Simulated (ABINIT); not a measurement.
A run of ABINIT 10.8.3 (patched build) is set up as follows.

The input run.abi:

```
pp_dirpath "./"
pseudos "Hf.upf, S.upf"

acell 3*1.0
rprim
     6.8779684858     0.0000000000     0.0000000000
    -3.4389842429     5.9564954351     0.0000000000
     0.0000000000     0.0000000000    11.4433545989
ntypat 2
znucl 72 16
natom 3
typat 1 2 2
xred
     0.0000000000     0.0000000000     0.0000000000
     0.3333333333     0.6666666667     0.2360479500
     0.6666666667     0.3333333333     0.7639520500

ecut 25.0

kptopt 1
ngkpt 6 6 4
nshiftk 1
shiftk 0.0 0.0 0.0

ixc 11

nband 16
occopt 3
tsmear 0.00183747

nstep 100
tolvrs 1.0e-10

iomode 3
prtwf 0
prteig 0
prtebands 0
enunit 2
prtden 1
prtvha 1
prtvclmb 1
prtpot 1
prtelf 1
```

Potentials or basis: PseudoDojo NC SR PBE v0.4.1 standard.

Launch:

```bash
$ abinit run.abi > log 2>&1
```

**Question.** What does it give for the band gap on the k mesh?

**Answer.** 1.24 eV, indirect (least direct gap 2.00 eV).

**Question.** Predict the largest force.

**Answer.** 0.189 eV/Å.

Forces on the atoms (eV/Å):
```
Hf   0.000  0.000  0.000
S    0.000  0.000  0.189
S    0.000  0.000 -0.189
```

Caveat: spin-orbit coupling is left out, which moves the levels of the heavy elements. A k mesh can miss the band edges.

The PBE single point behind this (3 atoms in its input) took 48 s (wall time) on one thread of Intel Xeon. The host was shared with other jobs.
